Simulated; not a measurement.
## Zn16SeS15: frames of a relaxation, Se_S, charge +0, atoms relaxed at the host's cell

All numbers are calculated (PBEsol, no spin polarisation, no spin-orbit coupling; PAW set soft_2, 420 eV, k-mesh 2×2×2 shifted by half a step), not measured.

Positions in Å and forces in eV/Å; free energies count from the last frame.

```
32
Lattice="-5.356 -5.356 5.356 5.356 5.356 5.356 -5.356 5.356 -5.356" Properties=species:S:1:pos:R:3:forces:R:3 pbc="T T T" step=1 dE=0.140eV
Zn    0.000    2.678    2.678   -0.466    0.466    0.466
Zn    0.000    0.000    5.356    0.001    0.001    0.009
Zn    2.678    2.678    5.356   -0.001   -0.001    0.009
Zn   -5.356    2.678    2.678    0.009   -0.001   -0.001
Zn   -2.678    5.356    2.678   -0.001    0.001   -0.009
Zn   -5.356    2.678   -2.678    0.001   -0.009   -0.001
Zn    0.000    5.356    0.000    0.001    0.009    0.001
Zn   -2.678    2.678    5.356   -0.001   -0.009    0.001
Zn   -5.356    0.000    0.000    0.009    0.001    0.001
Zn   -2.678    2.678    0.000   -0.009   -0.001    0.001
Zn    2.678    5.356    2.678   -0.001    0.009   -0.001
Zn   -5.356   -2.678    2.678    0.001   -0.001   -0.009
Zn   -2.678    0.000    2.678   -0.009    0.001   -0.001
Zn    0.000    0.000    0.000   -0.466   -0.466   -0.466
Zn   -2.678   -2.678    5.356    0.466    0.466   -0.466
Zn   -2.678    5.356   -2.678    0.466   -0.466    0.466
Se    1.339    1.339    1.339    0.000    0.000    0.000
S    -4.017    4.017   -1.339    0.009   -0.033    0.033
S    -1.339    6.695   -1.339    0.033   -0.009    0.033
S    -4.017    1.339    1.339    0.000    0.000    0.000
S    -1.339    4.017    1.339   -0.033    0.033    0.009
S     1.339    6.695    1.339    0.000    0.000    0.000
S    -4.017   -1.339    4.017    0.009    0.033   -0.033
S    -1.339    1.339    4.017   -0.033    0.009    0.033
S     1.339    4.017    4.017   -0.009    0.033    0.033
S    -1.339    1.339   -1.339   -0.033   -0.009   -0.033
S    -1.339   -1.339    6.695    0.033    0.033   -0.009
S     1.339    1.339    6.695    0.000    0.000    0.000
S    -1.339   -1.339    1.339   -0.033   -0.033   -0.009
S    -4.017    4.017    4.017   -0.009   -0.033   -0.033
S    -6.695    1.339   -1.339    0.033    0.009   -0.033
S    -6.695   -1.339    1.339    0.033   -0.033    0.009
```

```
32
Lattice="-5.356 -5.356 5.356 5.356 5.356 5.356 -5.356 5.356 -5.356" Properties=species:S:1:pos:R:3:forces:R:3 pbc="T T T" step=2 dE=0.024eV
Zn   -0.029    2.707    2.707   -0.189    0.189    0.189
Zn    0.004    0.004    5.353    0.015    0.015    0.007
Zn    2.674    2.674    5.353   -0.015   -0.015    0.007
Zn   -5.359    2.674    2.674    0.007   -0.015   -0.015
Zn   -2.682    5.361    2.681   -0.015    0.015   -0.007
Zn   -5.352    2.681   -2.682    0.015   -0.007   -0.015
Zn    0.004    5.353    0.004    0.015    0.007    0.015
Zn   -2.682    2.681    5.361   -0.015   -0.007    0.015
Zn   -5.359    0.004    0.004    0.007    0.015    0.015
Zn   -2.675    2.674    0.004   -0.007   -0.015    0.015
Zn    2.674    5.353    2.674   -0.015    0.007   -0.015
Zn   -5.352   -2.682    2.681    0.015   -0.015   -0.007
Zn   -2.675    0.004    2.674   -0.007    0.015   -0.015
Zn   -0.029   -0.029   -0.029   -0.189   -0.189   -0.189
Zn   -2.649   -2.649    5.327    0.189    0.189   -0.189
Zn   -2.649    5.327   -2.649    0.189   -0.189    0.189
Se    1.339    1.339    1.339    0.000    0.000    0.000
S    -4.017    4.006   -1.328   -0.006    0.014   -0.014
S    -1.328    6.695   -1.328   -0.014    0.006   -0.014
S    -4.017    1.339    1.339    0.000    0.000    0.000
S    -1.350    4.028    1.340    0.014   -0.014   -0.006
S     1.339    6.695    1.339    0.000    0.000    0.000
S    -4.017   -1.328    4.006   -0.006   -0.014    0.014
S    -1.350    1.340    4.028    0.014   -0.006   -0.014
S     1.339    4.028    4.028    0.006   -0.014   -0.014
S    -1.350    1.339   -1.350    0.014    0.006    0.014
S    -1.328   -1.328    6.695   -0.014   -0.014    0.006
S     1.339    1.339    6.695    0.000    0.000    0.000
S    -1.350   -1.350    1.339    0.014    0.014    0.006
S    -4.018    4.006    4.006    0.006    0.014    0.014
S    -6.684    1.340   -1.350   -0.014   -0.006    0.014
S    -6.684   -1.350    1.340   -0.014    0.014   -0.006
```

```
32
Lattice="-5.356 -5.356 5.356 5.356 5.356 5.356 -5.356 5.356 -5.356" Properties=species:S:1:pos:R:3:forces:R:3 pbc="T T T" step=4 dE=0.000eV
Zn   -0.051    2.729    2.729    0.000    0.000    0.000
Zn    0.008    0.008    5.354   -0.001   -0.001    0.001
Zn    2.670    2.670    5.354    0.001    0.001    0.001
Zn   -5.358    2.670    2.670    0.001    0.001    0.001
Zn   -2.686    5.364    2.680    0.001   -0.001   -0.001
Zn   -5.348    2.680   -2.686   -0.001   -0.001    0.001
Zn    0.008    5.354    0.008   -0.001    0.001   -0.001
Zn   -2.686    2.680    5.364    0.001   -0.001   -0.001
Zn   -5.358    0.008    0.008    0.001   -0.001   -0.001
Zn   -2.676    2.670    0.008   -0.001    0.001   -0.001
Zn    2.670    5.354    2.670    0.001    0.001    0.001
Zn   -5.348   -2.686    2.680   -0.001    0.001   -0.001
Zn   -2.676    0.008    2.670   -0.001   -0.001    0.001
Zn   -0.051   -0.051   -0.051    0.000    0.000    0.000
Zn   -2.627   -2.627    5.306    0.000    0.000    0.000
Zn   -2.627    5.306   -2.627    0.000    0.000    0.000
Se    1.339    1.339    1.339    0.000    0.000    0.000
S    -4.019    4.002   -1.324    0.000    0.000    0.000
S    -1.324    6.697   -1.324    0.000    0.000    0.000
S    -4.017    1.339    1.339    0.000    0.000    0.000
S    -1.354    4.032    1.337    0.000    0.000    0.000
S     1.339    6.695    1.339    0.000    0.000    0.000
S    -4.019   -1.324    4.002    0.000    0.000    0.000
S    -1.354    1.337    4.032    0.000    0.000    0.000
S     1.341    4.032    4.032    0.000    0.000    0.000
S    -1.354    1.341   -1.354    0.000    0.000    0.000
S    -1.324   -1.324    6.697    0.000    0.000    0.000
S     1.339    1.339    6.695    0.000    0.000    0.000
S    -1.354   -1.354    1.341    0.000    0.000    0.000
S    -4.016    4.002    4.002    0.000    0.000    0.000
S    -6.680    1.337   -1.354    0.000    0.000    0.000
S    -6.680   -1.354    1.337    0.000    0.000    0.000
```

Cost: 4 timed runs behind this (inputs of 2 to 32 atoms) needed 0.84 to 29 s of wall time each, on 8 threads of Arm Neoverse V1. Of these: PBEsol cell relaxation (2 atoms), 1.6 s; PBEsol single point (32 atoms), 5.2 s; PBEsol relaxation (32 atoms), 29 s. Launch command: `dft run input.yaml --threads 8 --pin off --max-ram 16384MiB --backend cpu --events-out ev --progress --plain --runs-dir out`. The times give a sense of scale, and aren't a controlled comparison. The machines were shared, and the program was a development build.
